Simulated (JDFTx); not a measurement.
## TiPd under changes of volume

One of the cells (16.079 Å³/atom); the others are scaled copies at fixed shape and fractional positions:

```
Pd Ti
1.0
     3.18000    0.00000    0.00000
     0.00000    3.18000    0.00000
     0.00000    0.00000    3.18000
Pd Ti
1 1
Direct
  0.00000 0.00000 0.00000
  0.50000 0.50000 0.50000
```

- Program: JDFTx 1.7.0 (patched build)
- Functional: PBEsol
- Potentials or basis: PseudoDojo-SR-PBEsol-0.4.1-standard with smoothed tails
- Cutoff: 1143 eV
- Density cutoff: 9143 eV
- k mesh: 8 × 8 × 8
- Occupations: fermi-dirac, width 0.05 eV
- Spin: no spin polarisation

```csv
volume (Å³/atom),energy over the lowest point (meV/atom),pressure (GPa)
15.114,2.32,3.1
15.436,0.00,-0.7
15.757,4.73,-4.0
16.079,15.75,-6.9
16.400,32.35,-9.5
16.722,53.93,-11.9
17.043,?,?
```

Task: What does the run at 17.043 Å³/atom give?

Result: Energy over the lowest point 79.92 meV/atom; pressure -13.9 GPa.

Worked out: A Birch-Murnaghan fit of order 3 (a polynomial in V^(-2/3)) to the other rows has its minimum at 15.38 Å³/atom with B0 = V·E''(V) = 172 GPa and B' = 4.6. It gives 79.87 meV/atom at 17.043 Å³/atom, against the run's 79.92, and -dE/dV = -14.0 GPa, against -13.9.

Energies are extrapolated to zero smearing.

Caveats: this set's palladium file may shift the pressure by some GPa.

Cost: 7 timed runs behind this (PBEsol equation of state; inputs of 2 atoms) needed 83 s to 1.8 min of wall time each (median 97 s), on one thread of Intel Xeon at 2.7 GHz. Launch command: `jdftx -c 1 -i TiPd.in -o TiPd.out`. The hosts were shared with other jobs, which can slow a run.
